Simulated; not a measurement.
# Vacancy hop by nudged elastic band: ZnPt

Input:

```yaml
crystal:
  lattice:
    - [5.741004, 0.0, 0.0]
    - [0.0, 5.741004, 0.0]
    - [0.0, 0.0, 7.035938]
  atoms:
    - { symbol: Pt, position: [-0.00098137, -0.00074534, 0.00081082] }
    - { symbol: Zn, position: [0.2446832, 0.24966197, 0.25136052] }
    - { symbol: Pt, position: [0.0008821, 0.00297798, 0.49888231] }
    - { symbol: Pt, position: [-0.00176658, 0.49874886, -0.00217516] }
    - { symbol: Zn, position: [0.24968885, 0.74486595, 0.24622602] }
    - { symbol: Pt, position: [-0.00265474, 0.50146191, 0.49968002] }
    - { symbol: Zn, position: [0.25408751, 0.74845994, 0.75350754] }
    - { symbol: Pt, position: [0.49540726, -0.00093792, -0.00076748] }
    - { symbol: Zn, position: [0.74763758, 0.24885768, 0.24897744] }
    - { symbol: Pt, position: [0.49912377, 0.00434371, 0.49482492] }
    - { symbol: Zn, position: [0.75009213, 0.26121314, 0.75402708] }
    - { symbol: Pt, position: [0.50219671, 0.50275878, -0.00302934] }
    - { symbol: Zn, position: [0.7370349, 0.75288232, 0.24751923] }
    - { symbol: Pt, position: [0.49824395, 0.49842895, 0.4989114] }
    - { symbol: Zn, position: [0.75365792, 0.74665971, 0.74995061] }
kpoints:
  mp_grid: { grid: [3, 3, 2] }
magnetization:
  spin_polarized: false
scf:
  occupations: { method: cold, width: 0.15 }
hamiltonian:
  pseudopotentials: { kind: paw }
  xc: pbe
basis:
  ecutwfc: 420
neb:
  images: 5
  relax_end_points: true
  climbing: true
  f_tol: 0.05
  max_iterations: 40
  order_check: false
  final_atoms:
    - { symbol: Pt, position: [-0.00098137, -0.00074534, 0.00081082] }
    - { symbol: Zn, position: [0.2446832, 0.24966197, 0.25136052] }
    - { symbol: Pt, position: [0.0008821, 0.00297798, 0.49888231] }
    - { symbol: Pt, position: [-0.00176658, 0.49874886, -0.00217516] }
    - { symbol: Zn, position: [0.24968885, 0.74486595, 0.24622602] }
    - { symbol: Pt, position: [-0.00265474, 0.50146191, 0.49968002] }
    - { symbol: Zn, position: [0.24284992, 0.24876327, 0.74370676] }
    - { symbol: Pt, position: [0.49540726, -0.00093792, -0.00076748] }
    - { symbol: Zn, position: [0.74763758, 0.24885768, 0.24897744] }
    - { symbol: Pt, position: [0.49912377, 0.00434371, 0.49482492] }
    - { symbol: Zn, position: [0.75009213, 0.26121314, 0.75402708] }
    - { symbol: Pt, position: [0.50219671, 0.50275878, -0.00302934] }
    - { symbol: Zn, position: [0.7370349, 0.75288232, 0.24751923] }
    - { symbol: Pt, position: [0.49824395, 0.49842895, 0.4989114] }
    - { symbol: Zn, position: [0.75365792, 0.74665971, 0.74995061] }
```

Launch command:

```bash
dft run input.yaml --threads 4 --pin off --max-ram 8192MiB --backend cpu --events-out ev --progress --plain --runs-dir out
```

Origin of the cell: a database entry, scaled a little.

The cell is 2×2×2 cells of ZnPt with one Zn taken out; atom 7 (Zn) hops into the empty site, 2.87 Å away before the end points are relaxed. All atoms were shaken by about 0.02 Å first.

Output (shortened):

```
SCF iter   1: F=—  HF=-123424.658886 eV  Δρ=5.91e-3  dr2=4.36e-2  defer=25
SCF iter   2: F=—  HF=-123424.651592 eV  S|Δr|=    0.00e0  Δρ=2.17e-3  dr2=9.88e-3  defer=33
SCF iter   3: F=—  HF=-123424.649892 eV  S|Δr|=    0.00e0  Δρ=9.56e-4  dr2=2.33e-3  defer=33
[… 2 lines left out …]
SCF iter   6: F=—  HF=-123424.648991 eV  S|Δr|=    0.00e0  Δρ=2.63e-5  dr2=1.45e-6  defer=33
SCF iter   7: F=—  HF=-123424.648992 eV  S|Δr|=    0.00e0  Δρ=1.25e-5  dr2=3.04e-7  defer=33
SCF iter   8: F=-123424.648992 eV  HF=-123424.648992 eV  S|Δr|=    0.00e0  Δρ=3.37e-6  dr2=2.76e-8
NEB iter   1: max|band force component| = 2.457e0 eV/Å  barrier→ = 2.1422 eV  barrier← = 2.1422 eV  Δτ_max = 0.1612 Å  (67 SCF iters)
NEB iter   2: max|band force component| = 3.712e-1 eV/Å  barrier→ = 1.0648 eV  barrier← = 1.0648 eV  CI = image 3  Δτ_max = 0.0578 Å  (46 SCF iters)
NEB iter   3: max|band force component| = 7.270e-2 eV/Å  barrier→ = 0.9709 eV  barrier← = 0.9709 eV  CI = image 3  Δτ_max = 0.0243 Å  (43 SCF iters)
NEB iter   4: max|band force component| = 3.352e-2 eV/Å  barrier→ = 0.9617 eV  barrier← = 0.9617 eV  CI = image 3  Δτ_max = 0.0000 Å  (38 SCF iters)
--- NEB band (7 images, 4 band iterations, 194 SCF iterations, 46 more in tests of the images' electronic states and relaxations of end points) ---
  forward barrier  = 0.961743 eV
  backward barrier = 0.961744 eV
  lagrangian_above_aufbau_ev (what the smearing adds, to first order; not taken off the barriers): saddle image -0.016090 eV, end points -0.010598 and -0.010597 eV
  climbing image's point = of an order that was not read
  energies are F+E_penalty+E_count in eV, relative to image 0
  image     s (Å)  Δ vs image 0  max|band force component| (eV/Å)
      0    0.0000      0.000000                                 —
      1    0.5143      0.215753                          1.635e-2
      2    1.0285      0.731372                          3.352e-2
  *   3    1.5425      0.961743                          3.032e-2
      4    2.0566      0.731281                          3.352e-2
      5    2.5709      0.215588                          1.635e-2
      6    3.0853     -0.000000                                 —
```

The converged band:

| image | path over all atoms (Å) | ΔF (eV) | Zn x | y | z (Å) |
| --- | --- | --- | --- | --- | --- |
| 0 | 0.00 | 0.000 | 1.43 | 4.31 | 5.27 |
| 1 | 0.51 | 0.216 | 1.43 | 3.90 | 5.27 |
| 2 | 1.03 | 0.731 | 1.43 | 3.40 | 5.27 |
| 3 | 1.54 | 0.962 | 1.42 | 2.87 | 5.27 |
| 4 | 2.06 | 0.731 | 1.42 | 2.35 | 5.27 |
| 5 | 2.57 | 0.216 | 1.42 | 1.85 | 5.27 |
| 6 | 3.09 | 0.000 | 1.42 | 1.44 | 5.27 |

Relaxed start, forces in eV/Å:

```xyz
15
Lattice="5.741 0.000 0.000 0.000 5.741 0.000 0.000 0.000 7.036" Properties=species:S:1:pos:R:3:forces:R:3 pbc="T T T" image=0
Pt    0.005    0.017   -0.019    0.000    0.000    0.000
Zn    1.427    1.439    1.754    0.000    0.000    0.000
Pt    0.005    0.017    3.526    0.000    0.000    0.000
Pt    0.005    2.861   -0.019    0.000    0.000    0.000
Zn    1.427    4.309    1.754    0.000    0.000    0.000
Pt    0.005    2.861    3.526    0.000    0.000    0.000
Zn    1.427    4.309    5.272    0.000    0.000    0.000
Pt    2.848    0.017   -0.019    0.000    0.000    0.000
Zn    4.297    1.439    1.754    0.000    0.000    0.000
Pt    2.848    0.017    3.526    0.000    0.000    0.000
Zn    4.297    1.439    5.272    0.000    0.000    0.000
Pt    2.848    2.861   -0.019    0.000    0.000    0.000
Zn    4.297    4.310    1.754    0.000    0.000    0.000
Pt    2.848    2.861    3.526    0.000    0.000    0.000
Zn    4.297    4.309    5.272    0.000    0.000    0.000
```

Highest image (3), forces in eV/Å:

```xyz
15
Lattice="5.741 0.000 0.000 0.000 5.741 0.000 0.000 0.000 7.036" Properties=species:S:1:pos:R:3:forces:R:3 pbc="T T T" image=3
Pt    0.027    0.004   -0.111    0.027    0.000   -0.030
Zn    1.424    1.349    1.751    0.000   -0.017    0.000
Pt    0.027    0.004    3.614    0.027    0.000    0.030
Pt   -0.059    2.874    0.176   -0.017    0.000   -0.009
Zn    1.424    4.400    1.751    0.000    0.017    0.000
Pt   -0.059    2.874    3.326   -0.017    0.000    0.009
Zn    1.424    2.874    5.269    0.000    0.000    0.000
Pt    2.822    0.004   -0.111   -0.027    0.000   -0.030
Zn    4.295    1.266    1.751    0.000    0.028    0.000
Pt    2.822    0.004    3.614   -0.027    0.000    0.030
Zn    4.295    1.508    5.269    0.000   -0.013    0.000
Pt    2.908    2.874    0.176    0.017    0.000   -0.009
Zn    4.295    4.482    1.751    0.000   -0.028    0.000
Pt    2.908    2.874    3.326    0.017    0.000    0.009
Zn    4.295    4.240    5.269    0.000    0.013    0.000
```

Relaxed end, forces in eV/Å:

```xyz
15
Lattice="5.741 0.000 0.000 0.000 5.741 0.000 0.000 0.000 7.036" Properties=species:S:1:pos:R:3:forces:R:3 pbc="T T T" image=6
Pt    0.000   -0.010   -0.023    0.000    0.000    0.000
Zn    1.422    1.439    1.749    0.000    0.000    0.000
Pt    0.000   -0.010    3.522    0.000    0.000    0.000
Pt    0.000    2.888   -0.023    0.000    0.000    0.000
Zn    1.422    4.310    1.749    0.000    0.000    0.000
Pt    0.000    2.888    3.522    0.000    0.000    0.000
Zn    1.422    1.439    5.267    0.000    0.000    0.000
Pt    2.844   -0.010   -0.024    0.000    0.000    0.000
Zn    4.293    1.439    1.749    0.000    0.000    0.000
Pt    2.844   -0.010    3.522    0.000    0.000    0.000
Zn    4.293    1.439    5.267    0.000    0.000    0.000
Pt    2.844    2.888   -0.024    0.000    0.000    0.000
Zn    4.293    4.310    1.749    0.000    0.000    0.000
Pt    2.844    2.888    3.522    0.000    0.000    0.000
Zn    4.293    4.310    5.267    0.000    0.000    0.000
```

Barrier of this path: 0.96 eV forwards, 0.96 eV backwards, after 4 band iterations.

Caveats: no moments, though an odd count or open d shells may carry them; no spin-orbit coupling, though heavy elements are present; the k mesh is coarse if the cell is a metal; a small cell with a neutral vacancy and no spin, whose shape can make like sites unlike; the cell is held at a rescaled volume, and strain moves barriers; the hop was drawn among near neighbours and need not be the easiest path; few images and a loose tolerance, and neither the top nor the ends were tested for their order.

It ran for 4.9 min on 4 threads of Arm Neoverse V2 (shared host), peak memory 1.8 GiB, from the program's own first density.
